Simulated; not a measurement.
What is wrong with this input? (Mo₂N)

The input below was meant for crystalline Mo₂N, with r2SCAN, plane waves and PAW.

```yaml
crystal:
  lattice:
    - [2.7226829262, 1.5719417204, 9.4525953945]
    - [-2.7226829262, 1.5719417204, 9.4525953945]
    - [0.0, -3.1438834407, 9.4525953946]
  atoms:
    - { symbol: Mo, position: [0.24289148, 0.24289148, 0.24289148] }
    - { symbol: Mo, position: [0.75710852, 0.75710852, 0.75710852] }
    - { symbol: "N", position: [0.0, 0.0, 0.0] }
basis:
  ecutwfc: 500
kpoints:
  mp_grid: { grid: [6, 6, 6] }
hamiltonian:
  xc: r2scan
scf:
  occupations: { method: gaussian, width: 0.1 }
  max_iter: 83
output:
  forces: true
  stress: true
  eigenvalues: true
```

Command:

```bash
dft run input.yaml --threads 1 --pin off --max-ram 2560MiB --backend cpu --events-out ev --progress --plain --runs-dir out
```

The program printed (HF is the Harris–Foulkes energy, dr2 the density residual in eV):

```text
band count auto-derived: 24, from the close of a first SCF at 21 (N_el = 33.0; filled up to band 17; 21 by the electrons, moments and atoms)
Pseudopotential: Mo, paw, valence charge 14, recommended cutoff 500 eV (meta_gga)
Pseudopotential: N, paw, valence charge 5, recommended cutoff 500 eV (meta_gga)
Crystal: 3 atoms, lattice volume = 242.737 Å³
Basis set: ecut = 500 eV, 6107 PW (Γ), FFT grids on a1−a3, a2−a3, a3, exchange–correlation on 160×160×300 points (64 copies of the dense FFT grid, shifted against one another)
Bands: 21, of which v1, the nominal top of the filled ones, is band 17 counted from 1 (16 counted from 0)
Symmetry: 12 space group operations
Space group: R-3m (ITA 166), of the structure as read, at distance tolerance 6.2e-5 Å
k-points: 32 of 216
PAW frozen core: Mo, regenerated for the run's functional (the file was generated under x = pbe(κ = 0.804, μ = 0.2195), c = pbe(β = 0.0667))
PAW frozen core: N, regenerated for the run's functional (the file was generated under x = pbe(κ = 0.804, μ = 0.2195), c = pbe(β = 0.0667))
Initial density: superposition of atomic densities, corrected by the library's trained network
SCF iter   1: HF=-10292.851230 eV  Δρ=1.30e-2  dr2=1.00e0  dr2_τ=5.69e-2
SCF iter   2: HF=-10292.856587 eV  Δρ=1.50e-2  dr2=1.97e-1  dr2_τ=4.88e-2
SCF iter   3: HF=-10293.096676 eV  Δρ=1.92e-2  dr2=4.06e-1  dr2_τ=3.73e-2
SCF iter   4: HF=-10293.271413 eV  Δρ=2.28e-2  dr2=1.08e0  dr2_τ=7.44e-2  recentre
   ...
iteration 43: the SCF's residuals had fallen too slowly under its mixing. It goes on by minimising its free energy, and can end on another state than longer mixing would; under `scf.algorithm: density_mixing` no SCF does so, but by `scf.convergence.dm_fallback`
SCF iter  49: HF=-10293.426499 eV  Δρ=8.66e-6  dr2=1.91e-7  dr2_τ=2.02e-8
SCF iter  50: F=-10293.426499 eV  HF=-10293.426499 eV  Δρ=3.03e-6  dr2=2.88e-8  dr2_τ=2.03e-9
SCF iter  51: F=-10293.426499 eV  HF=-10293.426499 eV  Δρ=3.03e-6  dr2=2.87e-8  dr2_τ=2.03e-9
SCF 1, on 21 bands, converged in 51 iterations: F = -10293.426499 eV; the run's SCF on all bands comes behind
The result of the SCF on 21 bands, without a stress, told ahead of the SCF on all bands, whose result is the run's:
SCF converged after 51 iterations
Free energy (F): -10293.426499 eV
E sigma→0 (E₀):  -10293.387686 eV
Entropy (-TS):   -0.077626 eV (-25.875 meV/atom)
Fermi energy:    -0.614316 eV
--- Forces (eV/Å), atoms counted from 1 ---
  atom   1  Mo    -0.00000000     0.00000000     0.79634230
  atom   2  Mo    -0.00000000    -0.00000000    -0.79634230
  atom   3  N      0.00000000     0.00000000    -0.00000000
```

Task: Which fault does the input hold?
A. Two atoms' positions swapped
B. Lattice vectors in bohr read as angstrom
C. Fixed occupations on a metal
D. A functional's name that the program doesn't know
E. No empty bands beside a smearing

Result: B. Every length is 1.89 times too long, so the atoms are nearly free. The cure is the vectors in angstrom.

Fix (which also takes the mesh and iteration limit of the reference run):

```diff
 crystal:
   lattice:
-    - [2.7226829262, 1.5719417204, 9.4525953945]
-    - [-2.7226829262, 1.5719417204, 9.4525953945]
-    - [0.0, -3.1438834407, 9.4525953946]
+    - [1.4407811828, 0.8318354038, 5.0020960731]
+    - [-1.4407811828, 0.8318354038, 5.0020960731]
+    - [0.0, -1.6636708075, 5.0020960731]
 kpoints:
-  mp_grid: { grid: [6, 6, 6] }
+  mp_grid: { grid: [18, 18, 18] }
 scf:
-  max_iter: 83
```

The mended run converges, with a largest force of 0.013 eV/Å, a pressure of -0.94 GPa. The faulty run's energy lay 9.18 eV per atom higher.

The mended run took 47 s on 1 thread of Intel(R) Xeon(R) Platinum 8259CL CPU @ 2.50GHz (Skylake/Cascade Lake) (shared host), peak memory 0.82 GiB.